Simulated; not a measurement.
## Mg₃V₂O₈: field gradients at two levels of theory

Cell: a computed structure from the Materials Project (it need not be an observed phase), atoms as given.

```cif
data_Mg3V2O8
_symmetry_space_group_name_H-M 'Cmce'
_symmetry_Int_Tables_number 64
_cell_length_a 6.0360
_cell_length_b 11.4609
_cell_length_c 8.2933
_cell_angle_alpha 90.000
_cell_angle_beta 90.000
_cell_angle_gamma 90.000
loop_
_atom_site_label
_atom_site_type_symbol
_atom_site_symmetry_multiplicity
_atom_site_Wyckoff_symbol
_atom_site_fract_x
_atom_site_fract_y
_atom_site_fract_z
Mg1 Mg 4 b 0.0000 0.0000 0.5000
Mg3 Mg 8 e 0.7500 0.1362 0.2500
V V 8 f 0.0000 0.3797 0.3802
O11 O 16 g 0.2300 0.8823 0.0005
O19 O 8 f 0.0000 0.5026 0.2460
O21 O 8 f 0.0000 0.2516 0.2729
```

One atom of each set is listed; the run and its k-mesh use a cell of 26 atoms with edges of 6.48, 6.48, 8.29 Å.

First run. Computed with an electronic-structure code: DFT, PBE, plane waves and PAW, scalar-relativistic, 420 eV cutoff, Γ-centred 4×4×3 k-points, Fermi–Dirac smearing 0.02 eV.

```csv
site,V_zz (10²¹ V/m²),η
Mg1,1.39,0.66
Mg3,0.25,0.83
V,-0.95,0.87
O11,2.82,0.56
O19,3.89,0.24
O21,2.97,0.23
```

Second run. The same atoms and settings, except that the functional is r2SCAN and the cutoff is 500 eV.

Q: What does the second run give?

A: 

| site | V_zz | η | change of V_zz |
| --- | --- | --- | --- |
| Mg1 | 1.39 | 0.72 | 0.00 |
| Mg3 | 0.25 | 0.69 | 0.00 |
| V | -0.80 | 0.83 | +0.15 |
| O11 | 3.17 | 0.51 | +0.35 |
| O19 | 4.16 | 0.24 | +0.27 |
| O21 | 3.26 | 0.22 | +0.29 |

The largest change of V_zz is on O11, from 2.82 to 3.17. In per cent, |V_zz| changes by -1 on Mg, -16 on V, +7 to +13 on O (all sites that start above 0.5).

For the second run: The largest force is 0.4 eV/Å, so the atoms aren't at the calculated equilibrium and relaxing them would move these values.

Time and hardware: of two timed runs behind this (inputs of 26 atoms), the shorter took 68 s of wall time and the longer 2.3 min, on one thread of Arm Neoverse V1. Launch command: `dft run input.yaml --threads 1 --pin off --max-ram 2560MiB --backend cpu --events-out ev --progress --plain --runs-dir out`. The hosts were shared, so the times are rough. The program was a development build.
